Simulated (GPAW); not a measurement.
The system is Cr.

```xyz
2
Lattice="2.7140 0.0000 0.0000 -1.3570 2.3504 0.0000 0.0000 0.0000 4.4100" Properties=species:S:1:pos:R:3 pbc="T T T"
Cr    1.3570    0.7835    3.3075
Cr    0.0000    1.5669    1.1025
```

This isn't the form of Cr at room conditions, which is bcc.

Base run:

```yaml
Program: GPAW 26.7.0
Functional: LDA
Potentials_or_basis: the program's PAW data sets (release 1.2.1) made for this functional
Cutoff: 600 eV
Basis: pw
k_mesh: 11 × 11 × 6
Occupations: fermi-dirac, width 0.05 eV
Spin: no spin polarisation
```

Its results: band gap on the k mesh none (metal or under the smearing width); pressure -40.2 GPa.

Question: The run is repeated on the same cell with these changes: spin from no spin polarisation to collinear spin, ferromagnetic start. What comes out?

Answer: Band gap on the k mesh none (metal or under the smearing width); pressure -39.0 GPa; net moment 1.33 μB per cell; site moments Cr +0.58 μB.

Caveats: the pressure on the cell as given is tens of GPa; the moment fell far below its start of 4.5 μB, so a state of higher moment may lie lower in energy (some runs).

Run times: of two timed runs behind this (LDA single point; inputs of 2 atoms), the shorter took 45 s of wall time and the longer 2 min, on one thread of Arm Neoverse N1. The hosts were shared, so the times are rough.
